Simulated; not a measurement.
The calculation used DFT PBE, scalar-relativistic, plane waves, PAW.

Settings: cutoff 420 eV, Γ-centred mesh 9×9×4 on the computed 3-atom cell, Gaussian smearing of 0.02 eV; no spin polarisation.

Structure with the computed forces (eV/Å) in the last three columns:

```xyz
3
Lattice="3.6410 0.0000 0.0000 -1.8205 3.1532 0.0000 0.0000 0.0000 5.9270" Properties=species:S:1:pos:R:3:forces:R:3 pbc="T T T" pressure_GPa=3.60
Mg    0.0000    0.0000    0.0000    0.5820   -0.1440    0.6110
Cl    0.0000    2.1021    1.3632    0.1420    0.0310    0.2760
Cl    2.0209    1.0648    4.6652   -0.7240    0.1130   -0.8860
```

Stress tensor (GPa, compression positive):

```
 3.26 -0.67  2.51
-0.67  3.08 -0.26
 2.51 -0.26  4.47
```

 The cell holds layers, and where no dispersion correction was added their binding is poorly described.

This form isn't the usual stable structure of the compound.

The PBE single point behind this (3 atoms in its input) took 6.8 s of wall time on one thread (processor not recorded). Launch command: `dft run input.yaml --threads 1 --pin off --max-ram 1331MiB --backend cpu --events-out ev --progress --plain --runs-dir out`. The program was a development build.
